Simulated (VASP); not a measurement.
# InSb in VASP: relaxation of the atoms with PBEsol

Aim: the relaxation of the atoms of InSb with PBEsol.

Everything below comes from runs of VASP 6.6.1. Logs are shortened: lines on timing, memory, paths and dates and some standing lists are left out, and cuts for length are marked.

### 1 Starting point

The cell holds a slab with vacuum, 4 atoms: a = 6.478 Å, b = 4.581 Å, c = 18.290 Å, α = 90.00°, β = 90.00°, γ = 90.00°.

### 2 Relaxation of the atoms, PBEsol

INCAR

```
SYSTEM = InSb
PREC = Accurate
ENCUT = 520
EDIFF = 1E-6
ISMEAR = 1
SIGMA = 0.1
LREAL = .False.
LASPH = .True.
NELM = 80
ALGO = Normal
ISIF = 2
LWAVE = .False.
LCHARG = .False.
LDIPOL = .True.
IDIPOL = 3
DIPOL = 0.5 0.5 0.500
GGA = PS
IBRION = 2
NSW = 100
EDIFFG = -0.015
```

KPOINTS

```
regular mesh
0
Gamma
  6 8 1
  0 0 0
```

POSCAR

```
InSb
1.0
    6.4782000000      0.0000000000      0.0000000000
    0.0000000000      4.5807791500      0.0000000000
    0.0000000000      0.0000000000     18.2903895750
In Sb
2 2
Direct
    0.5000000000      0.5000000000      0.4373881686
    0.0000000000      0.0000000000      0.5626118314
    0.7500000000      0.0000000000      0.4373881686
    0.2500000000      0.5000000000      0.5626118314
```

Potentials or basis: VASP PAW PBE potentials, release 64 (In_d, Sb).

The run is started by

```
cat potpaw_PBE.64/In_d/POTCAR potpaw_PBE.64/Sb/POTCAR > POTCAR
mpirun -np 1 vasp_std > vasp.out
```

OUTCAR:

```text
SYSTEM = InSb
   PREC = Accurate
   ENCUT = 520
   EDIFF = 1E-6
   ISMEAR = 1
   LREAL = .False.
   LASPH = .True.
   NELM = 80
   ISIF = 2
   GGA = PS
   IBRION = 2
   NSW = 100
   EDIFFG = -0.015

 ion  position               nearest neighbor table
   1  0.500  0.500  0.437-   3 2.81   3 2.81   4 2.81
   2  0.000  0.000  0.563-   4 2.81   4 2.81   3 2.81
   3  0.750  0.000  0.437-   1 2.81   1 2.81   2 2.81
   4  0.250  0.500  0.563-   2 2.81   2 2.81   1 2.81

  LATTYP: Found a simple orthorhombic cell.
 ALAT       =     4.5807791500
 B/A-ratio  =     1.4142135623
 C/A-ratio  =     3.9928555768

  Lattice vectors:

 A1 = (   0.0000000000,  -4.5807791500,   0.0000000000)
 A2 = (   6.4782000000,   0.0000000000,   0.0000000000)
 A3 = (   0.0000000000,   0.0000000000,  18.2903895750)

Analysis of symmetry for initial positions (statically):
=====================================================================
 Subroutine PRICEL returns:
 Original cell was already a primitive cell.

 Routine SETGRP: Setting up the symmetry group for a
 simple orthorhombic supercell.

 Subroutine GETGRP returns: Found  4 space group operations
 (whereof  2 operations were pure point group operations)
 out of a pool of  8 trial point group operations.

The static configuration has the point symmetry C_1h.
 The point group associated with its full space group is C_2v.

Analysis of symmetry for dynamics (positions and initial velocities):
=====================================================================
 Subroutine PRICEL returns:
 Original cell was already a primitive cell.

 Routine SETGRP: Setting up the symmetry group for a
 simple orthorhombic supercell.

 Subroutine GETGRP returns: Found  4 space group operations
 (whereof  2 operations were pure point group operations)
 out of a pool of  8 trial point group operations.

The dynamic configuration has the point symmetry C_1h.
 The point group associated with its full space group is C_2v.

 Subroutine INISYM returns: Found  4 space group operations
 (whereof  2 operations are pure point group operations),
 and found     1 'primitive' translations

----------------------------------------------------------------------------------------

                                     Primitive cell

  volume of cell :     542.7710

  direct lattice vectors                    reciprocal lattice vectors
     6.478200000  0.000000000  0.000000000     0.154363867  0.000000000  0.000000000
     0.000000000  4.580779150  0.000000000     0.000000000  0.218303474  0.000000000
     0.000000000  0.000000000 18.290389575     0.000000000  0.000000000  0.054673521

  length of vectors
     6.478200000  4.580779150 18.290389575     0.154363867  0.218303474  0.054673521

  position of ions in fractional coordinates (direct lattice)
     0.500000000  0.500000000  0.437388169
     0.000000000  0.000000000  0.562611831
     0.750000000  0.000000000  0.437388169
     0.250000000  0.500000000  0.562611831

  ion indices of the primitive-cell ions
   primitive index   ion index
                 1           1
                 2           2
                 3           3
                 4           4

----------------------------------------------------------------------------------------

 KPOINTS: regular mesh

Automatic generation of k-mesh.
 Grid dimensions read from file:
 generate k-points for:    6    8    1

 Generating k-lattice:
[... 22 lines left out ...]
  0.500000  0.000000  0.000000      1.000000
  0.000000  0.125000  0.000000      2.000000
  0.166667  0.125000  0.000000      4.000000
[... 12 lines left out ...]
  0.333333  0.500000  0.000000      2.000000
  0.500000  0.500000  0.000000      1.000000
   k-points           NKPTS =     20   k-points in BZ     NKDIM =     20   number of bands    NBANDS=     22
   number of dos      NEDOS =    301   number of ions     NIONS =      4
   total plane-waves  NPLWV = 241920
   dimension x,y,z NGX =    48 NGY =   36 NGZ =  140
   dimension x,y,z NGXF=    96 NGYF=   72 NGZF=  280
   ions per type =               2   2
   NGX,Y,Z   is equivalent  to a cutoff of  12.32, 13.07, 12.72 a.u.
   NGXF,Y,Z  is equivalent  to a cutoff of  24.64, 26.13, 25.45 a.u.
 SYSTEM =  InSb
   PREC   = accura    normal or accurate (medium, high low for compatibility)
   ISTART =      0    job   : 0-new  1-cont  2-samecut
   ICHARG =      2    charge: 1-file 2-atom 10-const
   ISPIN  =      1    spin polarized calculation?
   LNONCOLLINEAR =      F non collinear calculations
   LSORBIT =      F    spin-orbit coupling
   LASPH  =      T    aspherical Exc in radial PAW
   ENCUT  =  520.0 eV  38.22 Ry    6.18 a.u.  12.05  8.52 34.01*2*pi/ulx,y,z
   NELM   =     80;   NELMIN=  2; NELMDL= -5     # of ELM steps
   EDIFF  = 0.1E-05   stopping-criterion for ELM
   LREAL  =      F    real-space projection
   EDIFFG = -.1E-01   stopping-criterion for IOM
   NSW    =    100    number of steps for IOM
   IBRION =      2    ionic relax: 0-MD 1-quasi-New 2-CG
   NFREE  =      1    steps in history (QN), initial steepest desc. (CG)
   ISIF   =      2    stress and relaxation
   ISYM   =      2    0-nonsym 1-usesym 2-fastsym
   POTIM  = 0.5000    time-step for ionic-motion
   TEBEG  =    0.0;   TEEND  =   0.0 temperature during run
   PSTRESS=    0.0 pullay stress
   NELECT =      36.0000    total number of electrons
   NUPDOWN=      -1.0000    fix difference up-down
   EMIN   =  10.00;   EMAX   =-10.00  energy-range for DOS
   EFERMI =   0.00;   METHOD = LEGACY
   ISMEAR =     1;   SIGMA  =   0.10  broadening in eV -4-tet -1-fermi 0-gaus
   EFERMI_NEDOS =   21; number of points for ismear=-14 and -15
   IALGO  =     38    algorithm
   IMIX   =      4    mixing-type and parameters
     AMIX     =   0.40;   BMIX     =  1.00
     AMIX_MAG =   1.60;   BMIX_MAG =  1.00
  volume/ion in A,a.u.               =     135.69       915.70
  Fermi-wavevector in a.u.,A,eV,Ry     =   0.662679  1.252282  5.974916  0.439144
  Thomas-Fermi vector in A             =   1.735824
   LORBIT       =      0    0 simple, 1 ext, 2 COOP (PROOUT), +10 PAW based schemes
   GGA     = PS    functional components
   LHFCALC =     F    Hartree Fock is set to
   AEXX    =    0.0000 exact exchange contribution
   IVDW    =     0    specifies the selected vdW correction
   LEPSILON=     F    determine dielectric tensor
   LRPA    =     F    only Hartree local field effects (RPA)
 conjugate gradient relaxation of ions
 non-spin polarized calculation
 Methfessel and Paxton  Order N= 1 SIGMA  =   0.10
  energy-cutoff  :      520.00
  volume of cell :      542.77
 maximum number of plane-waves:     14696
   NGX = 25   NGY = 17   NGZ = 69

--------------------------------------- Ionic step        1  -------------------------------------------

 number of electron      36.0000001 magnetization

 Free energy of the ion-electron system (eV)
  ---------------------------------------------------
  ext. energy  EPLUGINS =         0.00000000
  ---------------------------------------------------
  free energy    TOTEN  =       -13.13097466 eV

  energy without entropy =      -13.13227421  energy(sigma->0) =      -13.13140784

------------------------ aborting loop because EDIFF is reached ----------------------------------------

  FORCE on cell =-STRESS in cart. coord.  units (eV):
  Direction    XX          YY          ZZ          XY          YZ          ZX
  --------------------------------------------------------------------------------------
  -------------------------------------------------------------------------------------
  Total       -0.8795450     -0.1374737     -0.4891691      0.0000000      0.0000000      0.0000000
  in kB       -2.5962829     -0.4058013     -1.4439526      0.0000000      0.0000000      0.0000000
  external PRESSURE =      -1.4820123 kB  Pullay stress =       0.0000000 kB
[... 95 lines left out ...]
  FREE ENERGIE OF THE ION-ELECTRON SYSTEM (eV)
  ---------------------------------------------------
  free  energy   TOTEN  =       -13.3274143858 eV

  energy  without entropy=      -13.3289326156  energy(sigma->0) =      -13.32792046

[... ionic steps 4 to 10 ...]

--------------------------------------- Ionic step       11  -------------------------------------------

 number of electron      35.9999997 magnetization

 dipolmoment           0.000000      0.000000      0.000000 electrons x Angstroem

------------------------ aborting loop because EDIFF is reached ----------------------------------------

  FORCE on cell =-STRESS in cart. coord.  units (eV):
  Direction    XX          YY          ZZ          XY          YZ          ZX
  --------------------------------------------------------------------------------------
  -------------------------------------------------------------------------------------
  Total       -0.4843290     -1.5986039      0.0047733      0.0000000      0.0000000      0.0000000
  in kB       -1.4296654     -4.7188350      0.0140900      0.0000000      0.0000000      0.0000000
  external PRESSURE =      -2.0448035 kB  Pullay stress =       0.0000000 kB
[... 63 lines left out ...]
--------------------------------------- Ionic step       13  -------------------------------------------

 number of electron      35.9999996 magnetization

 dipolmoment           0.000000      0.000000     -0.000000 electrons x Angstroem

 Free energy of the ion-electron system (eV)
  ---------------------------------------------------
  ext. energy  EPLUGINS =         0.00000000
  ---------------------------------------------------
  free energy    TOTEN  =       -13.99456205 eV

  energy without entropy =      -13.99482693  energy(sigma->0) =      -13.99465034

 E-fermi :  -2.2801     XC(G=0):  -2.9286

 val. band max:       -2.3544175278   @ k =   0.0000   0.0000   0.0000
 cond. band min:      -1.3342482339   @ k =   0.3333   0.0000   0.0000
 fundamental gap:      1.0201692938
 Fermi energy:        -2.2800503380

 k-point     1 :       0.0000    0.0000    0.0000
  band No.  band energies     occupation
      1     -16.7989      2.00000
      2     -16.7427      2.00000
      3     -16.6880      2.00000
      4     -16.6791      2.00000
      5     -16.6658      2.00000
      6     -16.6523      2.00000
[... 489 lines left out ...]
     21       0.1064      0.00000
     22       0.1064      0.00000

------------------------ aborting loop because EDIFF is reached ----------------------------------------

 vacuum level on the upper side and lower side of the slab       (xc-potential included)        -0.071        -0.071

  FORCE on cell =-STRESS in cart. coord.  units (eV):
  Direction    XX          YY          ZZ          XY          YZ          ZX
  --------------------------------------------------------------------------------------
  -------------------------------------------------------------------------------------
  Total       -0.4943291     -1.6345338      0.0031584      0.0000000      0.0000000      0.0000000
  in kB       -1.4591841     -4.8248944      0.0093231      0.0000000      0.0000000      0.0000000
  external PRESSURE =      -2.0915852 kB  Pullay stress =       0.0000000 kB
[... 19 lines left out ...]
  FREE ENERGIE OF THE ION-ELECTRON SYSTEM (eV)
  ---------------------------------------------------
  free  energy   TOTEN  =       -13.9945620463 eV

  energy  without entropy=      -13.9948269277  energy(sigma->0) =      -13.99465034

 reached required accuracy - stopping structural energy minimisation

 vacuum level on the upper side and lower side of the slab         2.345         2.345
```

Wall time 30 min (1 thread of AMD EPYC 9R45 (Zen 5), shared host); peak memory 0.7 GiB.

Results:

| Item | Value |
| --- | --- |
| Free energy | -13.9946 eV |
| Energy gained by relaxing | 215.9 meV/atom |
| Ionic steps | 13 |
| Largest force after relaxing | 0.006 eV/Å |
| Band gap on the k mesh | 1.02 eV, indirect (least direct gap 1.30 eV) |

Forces in eV/Å, atoms in the order of the input:
```
In  -0.002  0.000  0.005
In  -0.002  0.000 -0.005
Sb   0.002  0.000 -0.005
Sb   0.002  0.000  0.005
```

The path:
| step | energy change (eV) | largest force (eV/Å) | pressure (GPa) |
| --- | --- | --- | --- |
| 1 | 0.0000 | 0.6011 | -0.15 |
| 2 | -0.0504 | 0.5933 | -0.12 |
| 3 | -0.1964 | 0.5850 | -0.06 |
| 4 | -0.4659 | 0.5513 | -0.05 |
| 5 | -0.7936 | 0.2722 | -0.48 |
| 6 | -0.7943 | 0.3755 | -0.56 |
| 7 | -0.8435 | 0.2324 | -0.39 |
| 8 | -0.8436 | 0.2520 | -0.36 |
| 9 | -0.8540 | 0.2494 | -0.12 |
| 10 | -0.8629 | 0.0372 | -0.23 |
| 11 | -0.8633 | 0.0276 | -0.20 |
| 12 | -0.8634 | 0.0204 | -0.20 |
| 13 | -0.8636 | 0.0057 | -0.21 |

Final structure:
```
CELL_PARAMETERS angstrom
6.47820 0.00000 0.00000
0.00000 4.58078 0.00000
0.00000 0.00000 18.29039
ATOMIC_POSITIONS crystal
In 0.53746 0.50000 0.48237
In 0.03746 0.00000 0.51763
Sb 0.71254 0.00000 0.41806
Sb 0.21254 0.50000 0.58194
```

Levels at points of the mesh, in eV from the valence-band top:
```csv
k point,band 14,band 15,band 16,band 17,band 18,band 19,band 20,band 21,band 22
"(0.00, 0.00, 0.00)",-3.15,-1.50,-1.33,-1.04,0.00,1.31,1.59,1.79,3.59
"(0.50, 0.00, 0.00)",-4.05,-0.73,-0.73,-0.60,-0.60,1.12,1.12,2.90,2.90
"(0.00, 0.50, 0.00)",-4.94,-1.89,-1.89,-0.85,-0.85,1.29,1.29,2.29,2.29
"(0.50, 0.50, 0.00)",-5.17,-1.58,-1.58,-1.37,-1.37,2.25,2.25,2.46,2.46
```

Caveat: the PAW data sets were made with another functional, which shifts forces and pressure a little; spin-orbit coupling is left out, which moves the levels of the heavy elements.
